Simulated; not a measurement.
**Lu on a Ga site in GaAs**

Computed with a plane-wave PAW code (scalar-relativistic, PAW set soft_2): PBE, no spin polarisation, 420 eV cutoff, k-mesh 3×3×3.

The relaxed host crystal (Kohn–Sham gap 0.16 eV on this mesh):

```cif
data_structure
_symmetry_space_group_name_H-M 'P 1'
_symmetry_Int_Tables_number 1
_cell_length_a 4.0630
_cell_length_b 4.0630
_cell_length_c 4.0630
_cell_angle_alpha 60.000
_cell_angle_beta 60.000
_cell_angle_gamma 60.000
_cell_volume 47.43
loop_
_atom_site_label
_atom_site_type_symbol
_atom_site_fract_x
_atom_site_fract_y
_atom_site_fract_z
_atom_site_occupancy
Ga1 Ga 0.00000 0.00000 0.00000 1
As1 As 0.25000 0.25000 0.25000 1
```

Supercell of 32 atoms, rows of the matrix [[1,1,-3],[1,1,1],[1,-3,1]] times the cell vectors; Lu on a Ga site at (0.000, 0.000, 0.000) in fractions of the cell above. Atoms are relaxed at the host's cell.

Distances from the Lu atom (Å), by shell of the perfect crystal:

```
shell  perfect crystal  relaxed, charge 0
 4 As             2.49               2.69
```

```json
{"charge": "0", "gap of the cell on the mesh (eV)": "0.44"}
```

Formation energy of the neutral defect: -0.30 eV, taking atoms from and to the elements' standard states (no corrections for gases), so it belongs to those chemical potentials alone.

A negative value doesn't mean that the atoms enter by themselves: with the elements as reservoirs, compounds of them would form first.

Caveats: small supercell, so energies and levels can be off by tenths of an eV; the atoms kept the symmetry of the start, so a distorted state could lie lower.

Wall times, where recorded: PBE cell relaxation (2 atoms), 1.6 s; PBE single point (32 atoms), 12 s; PBE relaxation (32 atoms), 66 s. They ran on 8 threads of Arm Neoverse V2. Launch command: `dft run input.yaml --threads 8 --pin off --max-ram 16384MiB --backend cpu --events-out ev --progress --plain --runs-dir out`. Each time covers all that its run computed. The machines were shared, so the times are rough. The program was a development build.
